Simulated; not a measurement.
# EuZn2P2 under changes of volume

One of the cells (19.771 Å³/atom); the others are scaled copies at fixed shape and fractional positions:

```
CELL_PARAMETERS angstrom
4.06419 0.00000 0.00000
-2.03209 3.51969 0.00000
0.00000 0.00000 6.91073
ATOMIC_POSITIONS crystal
Eu 0.00000 0.00000 0.00000
Zn 0.33333 0.66667 0.63406
Zn 0.66667 0.33333 0.36594
P 0.33333 0.66667 0.27023
P 0.66667 0.33333 0.72977
```

The cell is a database's computed one.

- Program: an electronic-structure code
- Functional: PBE
- Potentials or basis: built-in PAW
- Cutoff: 420 eV (not typed: the program's choice for these potentials)
- k mesh: 8 × 8 × 4
- Occupations: fermi-dirac, width 0.05 eV
- Spin: collinear spin, ferromagnetic start
- Starting moments: [7.0, 0.0, 0.0, 0.0, 0.0] μB

| volume (Å³/atom) | energy over the lowest point (meV/atom) | pressure (GPa) | largest force (eV/Å) |
| --- | --- | --- | --- |
| 18.585 | 21.32 | 5.5 | 0.404 |
| 18.980 | 10.01 | 3.7 | 0.331 |
| 19.376 | 3.07 | 2.0 | 0.264 |
| 19.771 | 0.00 | 0.5 | 0.202 |
| 20.167 | 0.44 | -0.8 | 0.145 |
| 20.562 | 4.00 | -2.0 | 0.093 |
| 20.957 | ? | ? | ? |

**Question.** What does the run at 20.957 Å³/atom give?

**Answer.** Energy over the lowest point 10.34 meV/atom; pressure -3.1 GPa; largest force 0.045 eV/Å.

Worked out: A Birch-Murnaghan fit of order 3 (a polynomial in V^(-2/3)) to the other rows has its minimum at 19.92 Å³/atom with B0 = V·E''(V) = 68 GPa and B' = 4.6 at fixed shape and positions, which overstates the stiffness. It gives 10.35 meV/atom at 20.957 Å³/atom, against the run's 10.34, and -dE/dV = -3.1 GPa, against -3.1.

Energies are extrapolated to zero smearing.

Caveats: a cell with one magnetic atom can't hold antiferromagnetic order, which such compounds often take; without U or exact exchange the f levels are misplaced, which can close gaps and shift moments and volumes.

Cost: 7 timed runs behind this (PBE single point; inputs of 5 atoms) needed 13 to 15 s of wall time each (median 14 s), on 2 threads of Arm Neoverse V1. Launch command: `dft run input.yaml --threads 2 --pin off --max-ram 5120MiB --backend cpu --events-out ev --progress --plain --runs-dir out`. The hosts were shared, so the times are rough. The program was a development build.
